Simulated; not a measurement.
# LiC and a denser form

All numbers below come from an electronic-structure code, DFT PBE, scalar-relativistic, plane waves, PAW. All cells share a 420 eV cutoff and Γ-centred k meshes spaced at most about 0.3 Å⁻¹ (about 0.25 or finer for metals, 2π included). No spin polarisation.

Temperature and zero-point effects are left out. All cells are relaxed at this level.

```
form    space group                      conventional cell  V (Å³/atom)  E over A (meV/atom)
   A  Immm (No. 71)  a = 3.629 Å, b = 4.830 Å, c = 5.370 Å        11.76                    0
   B  Pnma (No. 62)  a = 6.190 Å, b = 2.563 Å, c = 4.299 Å         8.52                  122
```

Task: Estimate the pressure at which B overtakes A in enthalpy, neglecting compression.

Result: With H = E + PV and fixed volumes, the enthalpies cross at P = ΔE/(V_A − V) for a denser form of volume V). For B: 0.122 eV / 3.24 Å³ = 0.0377 eV/Å³ = 6.0 GPa. (1 eV/Å³ = 160.2 GPa.) The more open form is usually the softer one, so ΔV shrinks under load and the true crossing tends to lie higher; dense phases that weren't computed may step in before it.

Origin: A, reached from a cell as deposited in COD, among other starts; B, invented.
